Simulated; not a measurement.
Free-standing chains of the atoms of HgS, named by their start (strip: triangular double chain, ladder: square double chain); atoms and period are relaxed, and energies count from relaxed bulk HgS (F-43m, not its usual structure, 26.88 Å³/atom, gap on the mesh 0.00 eV).

Level of theory: DFT PBE, scalar-relativistic, plane waves, PAW.

Cutoff 420 eV, Gaussian smearing of 0.05 eV, energies at zero smearing, symmetry of each start kept, collinear spin where a moment is listed.

| start | atoms | k mesh | excess energy (eV per host atom) | period (Å) | gap on the mesh (eV) | highest filled level or Fermi level under vacuum (eV) | size of the moment (μB per cell) |
| --- | --- | --- | --- | --- | --- | --- | --- |
| linear chain | 2 | 1×1×14 | 0.679 | 4.685 | 0 | 5.72 | 0.43 |
| dimerised chain | 2 | 1×1×14 | 0.679 | 4.692 | 0 | 5.73 | 0.43 |
| zigzag chain | 2 | 1×1×15 | 0.398 | 4.387 | 1.48 | 5.66 | 0.00 |
| ladder chain | 4 | 1×1×14 | 0.474 | 4.932 | 0.35 | - | 0.00 |
| strip chain | 2 | 1×1×26 | 0.783 | 2.582 | 0 | - | 0.07 |

Spin-orbit coupling is left out, which matters for the bands of heavy elements. An odd mesh misses points on the zone edge, so a gap read on it can be too wide.

Each run keeps its start's symmetry and one magnetic start, so lower states can exist. Rows stand on unlike meshes and boxes, so starts that end alike can differ by a few hundredths of an eV per atom.

Cost: 5 runs of about 6.5 core-minutes in all, on Intel Xeon 6975P-C (Granite Rapids) (shared hosts).